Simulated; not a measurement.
**Sensitivity of the gradients in Th4H15 to the input**

This input was run with an electronic-structure code:

```yaml
crystal:
  lattice:
    - [-4.555, 4.555, 4.555]
    - [4.555, -4.555, 4.555]
    - [4.555, 4.555, -4.555]
  atoms:
    - { symbol: Th, position: [0.4132, 0.4132, 0.4132] }
    - { symbol: Th, position: [0.5868, 0.5, 0.0] }
    - { symbol: Th, position: [0.5, 0.0, 0.0868] }
    - { symbol: Th, position: [0.0, 0.5868, 0.5] }
    - { symbol: Th, position: [0.0868, 0.5, 0.0] }
    - { symbol: Th, position: [0.9132, 0.9132, 0.9132] }
    - { symbol: Th, position: [0.0, 0.0868, 0.5] }
    - { symbol: Th, position: [0.5, 0.0, 0.5868] }
    - { symbol: H, position: [0.25, 0.625, 0.375] }
    - { symbol: H, position: [0.375, 0.25, 0.625] }
    - { symbol: H, position: [0.75, 0.875, 0.125] }
    - { symbol: H, position: [0.125, 0.75, 0.875] }
    - { symbol: H, position: [0.625, 0.375, 0.25] }
    - { symbol: H, position: [0.875, 0.125, 0.75] }
    - { symbol: H, position: [0.6203, 0.7754, 0.5861] }
    - { symbol: H, position: [0.2246, 0.3107, 0.8449] }
    - { symbol: H, position: [0.6893, 0.0342, 0.9139] }
    - { symbol: H, position: [0.9658, 0.3797, 0.6551] }
    - { symbol: H, position: [0.8797, 0.4658, 0.1551] }
    - { symbol: H, position: [0.2754, 0.1203, 0.0861] }
    - { symbol: H, position: [0.8107, 0.7246, 0.3449] }
    - { symbol: H, position: [0.5342, 0.1893, 0.4139] }
    - { symbol: H, position: [0.5861, 0.6203, 0.7754] }
    - { symbol: H, position: [0.8449, 0.2246, 0.3107] }
    - { symbol: H, position: [0.9139, 0.6893, 0.0342] }
    - { symbol: H, position: [0.6551, 0.9658, 0.3797] }
    - { symbol: H, position: [0.1551, 0.8797, 0.4658] }
    - { symbol: H, position: [0.0861, 0.2754, 0.1203] }
    - { symbol: H, position: [0.3449, 0.8107, 0.7246] }
    - { symbol: H, position: [0.4139, 0.5342, 0.1893] }
    - { symbol: H, position: [0.3797, 0.6551, 0.9658] }
    - { symbol: H, position: [0.7754, 0.5861, 0.6203] }
    - { symbol: H, position: [0.3107, 0.8449, 0.2246] }
    - { symbol: H, position: [0.0342, 0.9139, 0.6893] }
    - { symbol: H, position: [0.1203, 0.0861, 0.2754] }
    - { symbol: H, position: [0.7246, 0.3449, 0.8107] }
    - { symbol: H, position: [0.1893, 0.4139, 0.5342] }
    - { symbol: H, position: [0.4658, 0.1551, 0.8797] }
kpoints:
  mp_grid: { grid: [3, 3, 3] }
scf:
  occupations: { method: fermi_dirac, width: 0.05 }
  convergence: { dr2_threshold: 1.0e-06 }
  mixing: { preconditioner: resta }
hamiltonian:
  xc: pbe
  pseudopotentials: { kind: paw }
output:
  forces: true
  stress: true
  populations: true
  efg:
    quadrupole_moments_barn: { H: 0.00285783 }
    contact_densities: true
```

It converged. Of its output the block on the nuclei alone is shown, without the SCF iterations, energies, forces and stress (one atom of each set):

```
--- PAW observables at the nuclei: V_zz in 10²¹ V/m², potentials from the cell's mean, atoms counted from 1 ---
  atom   1  Th V_zz =    -3.635348   η = 0.0000   by run symmetry: allowed
            electrostatic potential = -20415.960878 V   contact ρ = 31074669.774262 e/Å³
  atom   9  H  V_zz =    +0.061299   η = 0.0000   by run symmetry: allowed   C_q = +0.0042 MHz
            electrostatic potential = -48.700764 V   contact ρ = 2.820242 e/Å³
  atom  15  H  V_zz =    -0.468986   η = 0.5085   by run symmetry: allowed   C_q = -0.0324 MHz
            electrostatic potential = -49.132902 V   contact ρ = 2.905767 e/Å³
```

(1) Can these gradients be trusted, and how do they compare with a run on standard settings?

Answers

(1) They agree with the standard run. Against the standard input the change is `kpoints.mp_grid.grid`: [5, 5, 5] → [3, 3, 3]; `scf.convergence.dr2_threshold`: not typed → 1e-06; `scf.mixing.preconditioner`: not typed → resta. A site carries the number of its first atom; V_zz in 10²¹ V/m².

| site | V_zz standard | η standard | V_zz here | η here |
| --- | --- | --- | --- | --- |
| Th | -3.60 | 0.00 | -3.64 | 0.00 |
| H9 | 0.063 | 0.00 | 0.061 | 0.00 |
| H15 | -0.47 | 0.51 | -0.47 | 0.51 |

The largest change of V_zz is on Th, from -3.60 to -3.64. In per cent, |V_zz| changes by +1 on Th (all sites that start above 2). SCF iterations: 7 and 6. New warnings: force scf threshold loose, stress scf threshold loose. In the changed run the k-mesh is coarser than the standard one, yet the gradients stay close to the reference.

On the reference run: The values hang on the deposited positions: relaxing the atoms moves V_zz on Th from -3.60 to -8.40. The run finds no gap above 0.1 eV (a metal, or nearly one), so the gradients can move by 10 % or more with the k-mesh. Spin–orbit coupling is left out, which shifts gradients on Th by tens of per cent.

Cost: 3 timed runs behind this (inputs of 38 atoms) took 14 s to 2.2 min of wall time each, on one thread of Intel Xeon 6975P-C (Granite Rapids). Launch command: `dft run input.yaml --threads 1 --pin off --max-ram 3072MiB --backend cpu --events-out ev --progress --plain --runs-dir out`. The hosts were shared, and the program was a development build.
